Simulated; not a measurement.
Runs of the program on YSe. The structure is cubic, space group Fm-3m (No. 225). The conventional cell has a = 5.703 Å, b = 5.703 Å, c = 5.703 Å, α = 90.00°, β = 90.00°, γ = 90.00°. Y (site symmetry m-3m) is surrounded by 6 Se at 2.85 Å. Se (site symmetry m-3m) is surrounded by 6 Y at 2.85 Å.

```tsv
task	level	potentials or basis	spin	U	cell	k mesh	cutoff (eV)	smearing	driver	eos	hubbard projectors	double counting	delta	other keys	gap on the mesh (eV)	pressure (GPa)
single point	revPBE+D3(BJ)	built-in PAW	SOC, no magnetisation	-	cell strained at random at fixed volume	6 × 6 × 6	420	gaussian 0.1 eV	chain	-	-	-	-	-	none	-1.3
Wannier functions	PBE+D4	built-in PAW polarizable	off	-	as given	8 × 8 × 8	420	cold 0.1 eV	chain	-	-	-	-	-	none	-
computed Hubbard U	LDA+U	JTH PAW	off	Y d U = 2 eV	as given	7 × 7 × 7	900	cold 0.01 eV	chain	-	ortho-atomic	fll (the default)	-	scf.n_extra_bands = 32	-	-0.1
phonons	LDA+D3(BJ)+ATM	JTH PAW LDA	off	-	as given	7 × 7 × 7	870	fermi-dirac 0.05 eV	calculator	-	-	-	0.02	crystal.symmetry = detect False; scf.mixing.algorithm = broyden; …	-	(a)
```

Q: Fill in the values left out.

A: (a) -5.5.

Caveats: pairwise dispersion overbinds metals, which lowers pressure and volume (some runs); the potentials were made for another functional, which shifts forces and pressure (some runs); the thresholds are loose for stress (some runs); the cell is more than 3 GPa from zero pressure, which shifts response properties (some runs); the dispersion damping was fitted for another functional or another form of the correction (some runs).

A k mesh can miss the band edges, and rows without SOC leave out spin-orbit coupling on Se, Y.

A gap of «none» marks a metal or a gap under the smearing width.

The runs don't all hold the same shells in valence.

Run times: 4 timed runs behind this took 5.3 s to 5.8 min of wall time each, on 2 threads of Arm Neoverse V2. Of these: revPBE+D3(BJ) single point with spin-orbit coupling, 21 s. The hosts were shared with other jobs. The program was a development build.
